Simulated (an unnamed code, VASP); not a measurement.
**Zr: VASP beside the unnamed code**

INCAR

```
SYSTEM = Zr
PREC = Accurate ; ENCUT = 520
EDIFF = 1E-6 ; ISMEAR = -1
SIGMA = 0.05 ; LREAL = .FALSE.
LASPH = .TRUE. ; NELM = 100
ALGO = Normal ; ISIF = 2
LWAVE = .FALSE. ; LCHARG = .TRUE.
GGA = PE ; IVDW = 13
LELF = .TRUE. ; LVHAR = .TRUE.
NBANDS = 19
```

File KPOINTS:

```
regular mesh
0
G
  8 8 5
  0 0 0
```

Contents of POSCAR:

```
Zr
1.0
    3.3564281874      0.0000000000      0.0000000000
   -1.6782140937      2.9067519672      0.0000000000
    0.0000000000      0.0000000000      5.3451534284
Zr
2
Direct
    0.3333333333      0.6666666667      0.2500000000
    0.6666666667      0.3333333333      0.7500000000
```

Input for the unnamed code:

```yaml
crystal:
  lattice:
    - [3.3564281874365536, 0.0, 0.0]
    - [-1.6782140937182768, 2.9067519672233257, 0.0]
    - [0.0, 0.0, 5.345153428445527]
  atoms:
    - { symbol: Zr, position: [0.3333333333333333, 0.6666666666666666, 0.25] }
    - { symbol: Zr, position: [0.6666666666666666, 0.3333333333333333, 0.75] }
kpoints:
  mp_grid:
    grid: [8, 8, 5]
hamiltonian:
  xc: pbe
  dispersion: d4
  pseudopotentials:
    kind: nc
scf:
  convergence:
    dr2_threshold: 1.0e-07
  mixing:
    algorithm: anderson
    beta: 0.6
    ndim: 8
  occupations:
    method: fermi_dirac
    width: 0.05
output:
  stress: true
```

Alike in both runs: task single point; functional PBE; dispersion D4; k mesh 8 × 8 × 5; occupations fermi-dirac, width 0.05 eV; no spin polarisation.

|  | VASP | unnamed code |
| --- | --- | --- |
| version | VASP 6.6.1 | unnamed code |
| potentials or method | VASP PAW PBE potentials, release 64 (Zr_sv) | plane waves, norm-conserving potentials |
| plane-wave cutoff (eV) | 520 | 898 |
| valence electrons in the cell | 24 | 24 |

```csv
,VASP,unnamed code,unnamed code less VASP
pressure (GPa),-9.5,-9.5,+0.03
dispersion energy (meV/atom),-182.7,-182.8,-0.14
```

The unnamed code warned: «stress_scf_threshold_loose».

Caveats: pairwise dispersion overbinds metals, which lowers pressure and volume.
